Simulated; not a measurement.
## GdTe, space group Fm-3m: a convergence test of the k-point mesh, step by step

Program: the program's Python interface.

Interactive session:
```pycon
>>> import dft as az
>>> from tabulate import tabulate
>>> lattice = az.Lattice.of(
...     (0.0, 3.112929, 3.112929),
...     (3.112929, 0.0, 3.112929),
...     (3.112929, 3.112929, 0.0),
... )
>>> sites = [
...     ("Gd", (0.0, 0.0, 0.0)),
...     ("Te", (0.5, 0.5, 0.5)),
... ]
>>> xtal = az.Crystal(lattice=lattice)
>>> for symbol, position in sites:
...     xtal = xtal.atom(symbol, position)
...
>>> xtal = xtal.moments(Gd=7)
>>> len(xtal.resolved().sites)
2
>>> base = (
...     xtal.calculation()
...     .functional("lda")
...     .pseudopotentials("paw")
...     .basis(510)
...     .occupations("fermi_dirac", width=0.05)
...     .spin("collinear")
...     .scf(tolerance=1e-09)
...     .stress()
... )
>>> rows = []
>>> for value in [1.0, 0.6, 0.4, 0.3]:
...     report = base.kpoints(spacing=value).run(threads=1, pin="off").report
...     rows.append((value, report["free_energy_ev"] / len(report["lattice"]["sites"]), report["n_iterations"], sum(report["stress_gpa"][i][i] for i in range(3)) / 3, report["magnetization_mub"], report["n_kpoints"]))
...
DeckWarning: output.stress: scf.convergence.dr2_threshold = 1e-9 eV is looser than the 2e-10 eV advised for a printed stress (1e-10 eV for each atom of the cell: 2). What an SCF threshold leaves in a [...]
>>> print(tabulate(rows, headers=["spacing (1/A)", "F/atom (eV)", "iterations", "P (GPa)", "moment (muB)", "k-points"], floatfmt=".4f", tablefmt="github"))
|   spacing (1/A) |   F/atom (eV) |   iterations |   P (GPa) |   moment (muB) |   k-points |
|-----------------|---------------|--------------|-----------|----------------|------------|
|          1.0000 |    -7978.3642 |           12 |   -1.9369 |         6.8871 |          3 |
|          0.6000 |    -7978.5078 |           12 |   -3.2097 |         6.6675 |          4 |
|          0.4000 |    -7978.5186 |           13 |   -3.7468 |         6.8067 |         10 |
|          0.3000 |    -7978.5099 |           13 |   -3.6297 |         6.7531 |         16 |
>>> # the last row is the reference
>>> for row in rows[:-1]:
...     shift = 1000 * (row[1] - rows[-1][1])
...     print(f"{row[0]}: {shift:+.2f} meV/atom" + ("  (within 2 meV)" if abs(shift) < 2 else ""))
...
1.0: +145.71 meV/atom
0.6: +2.11 meV/atom
0.4: -8.73 meV/atom
```

What to keep in mind:
- Open f shells: without a Hubbard U, without spin-orbit coupling; the state reached hangs on the start and needn't be the lowest.
- Without U the f states sit at the Fermi level and can close a real gap.
- The overall sign of a collinear moment is arbitrary, and semilocal functionals can give small moments to compounds that are paramagnetic.
- Pressure is positive in compression.
- This cell is a computed structure, which may not be the phase found in nature.
- Warnings are shown shortened and without file and line.
- Shifts are counted from the finest mesh, which is itself no proven limit.
- Finished in 18 s on 1 thread of Arm Neoverse V1 (shared host), peak memory 0.48 GiB.
